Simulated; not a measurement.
Bi2Te2S: equation of state with PBEsol

Crystal: Bi2Te2S.

```
Bi Te S
1.0
     4.44224    0.00000    0.00000
     0.00345    4.44520    0.00000
     1.92184    1.66324    9.21358
Bi Te S
2 2 1
Cartesian
  1.9967 1.6976 6.6769
  4.3708 4.4108 2.5367
  2.1118 2.0537 3.2444
  4.2558 4.0547 5.9691
  0.0000 0.0000 0.0000
```

The cell comes from a database or a generator and needn't be the stable form of this composition.

```
Program             : unnamed code
Task                : equation of state
Functional          : PBEsol
Potentials or basis : all-electron LAPW, scalar-relativistic
Basis error allowed : 0.002 eV/atom
k mesh              : 6 × 6 × 3
Occupations         : fermi-dirac, width 0.05 eV
Spin                : no spin polarisation
```

```json
{
  "Equilibrium volume": "34.75 Å³/atom",
  "Bulk modulus at fixed shape and positions": "49 GPa",
  "Pressure derivative of the bulk modulus": "4.6"
}
```

Energy against volume, from the lowest point:
```csv
volume (Å³/atom),energy (meV/atom)
34.204,1.19
34.932,0.00
35.660,3.32
36.387,10.67
37.115,21.61
37.843,35.72
38.571,52.67
```

All runs of the series together: 3.1 min on 4 threads of Intel(R) Xeon(R) Platinum 8488C (Sapphire Rapids), on a shared host.

Caveat: the cell was scaled at fixed shape and fractional positions, which overstates the stiffness of a crystal with free parameters, most of all of layers and chains.
